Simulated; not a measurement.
The system is Ni.

```
CELL_PARAMETERS angstrom
-1.38372 1.38372 1.38372
1.38372 -1.38372 1.38372
1.38372 1.38372 -1.38372
ATOMIC_POSITIONS crystal
Ni 0.00000 0.00000 0.00000
```

This isn't the form of Ni at room conditions, which is fcc.

Base run:

```yaml
Program: an electronic-structure code
Functional: PBE
Potentials_or_basis: built-in PAW
Cutoff: "420 eV (not typed: the program's choice for these potentials)"
k_mesh: 11 × 11 × 11
Occupations: fermi-dirac, width 0.05 eV
Spin: collinear spin, ferromagnetic start
Starting_moments: "[2.0] μB"
Fixed_moment: 2 μB
```

Its results: pressure 38.4 GPa; site moments Ni +1.78 μB.

Task: The run is repeated on the same cell with these changes: fixed moment from 2 μB to 1.5 μB; moments at the start from [2.0] to [1.5]. What comes out?

Result: Pressure 21.8 GPa; site moments Ni +1.40 μB.

Caveats: the total moment is fixed, so each spin has its own Fermi level; the thresholds are loose for stress; the pressure on the cell as given is tens of GPa (some runs).

Of two timed runs behind this (PBE single point), the shorter took 1 s of wall time and the longer 1.4 s, on 2 threads of Arm Neoverse V1. The hosts were shared, and the program was a development build.
